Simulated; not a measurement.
**Debugging a calculation of InGaP₂**

The input below was meant for crystalline InGaP₂, with PBEsol, plane waves and PAW.

```yaml
crystal:
  lattice:
    - [2.0273717651, 1.1705036343, 6.6343427726]
    - [-2.0273717651, 1.1705036343, 6.6343427726]
    - [0.0, -2.3410072687, 6.6343427726]
  atoms:
    - { symbol: In, position: [0.500247, 0.500247, 0.500247] }
    - { symbol: Ga, position: [0.000219, 0.000219, 0.000219] }
    - { symbol: P, position: [0.119575, 0.119575, 0.119575] }
    - { symbol: P, position: [0.629958, 0.629958, 0.629958] }
basis:
  ecutwfc: 420
kpoints:
  mp_grid: { grid: [12, 12, 12] }
hamiltonian:
  xc: pbesol
scf:
  occupations: { method: gaussian, width: 0.02 }
output:
  forces: true
  stress: true
  eigenvalues: true
magnetization:
  spin_orbit: true
```

Command:

```bash
dft run input.yaml --threads 1 --pin off --max-ram 2560MiB --backend cpu --events-out ev --progress --plain --runs-dir out
```

From the log:

```text
Error: inconsistent input (magnetization.spin_orbit, magnetization.noncollinear): true requires noncollinear: true — spin–orbit coupling acts on 2-spinor wavefunctions; set both flags
```

Task: Why did this happen?

Result: The fault is spin-orbit coupling without non-collinear spin. The coupling acts on two-component spinors. The cure is the spin-orbit key removed, as no coupling was intended (to keep it, non-collinear spin must be switched on).

Fix:

```diff
-magnetization:
-  spin_orbit: true
```

The mended run converges, with a pressure of -2.60 GPa, a largest force of 0.057 eV/Å, a gap on the mesh of 0.48 eV.

The mended run took 27 s on 1 thread of Intel(R) Xeon(R) 6975P-C (Granite Rapids), on a shared host, peak memory 0.61 GiB.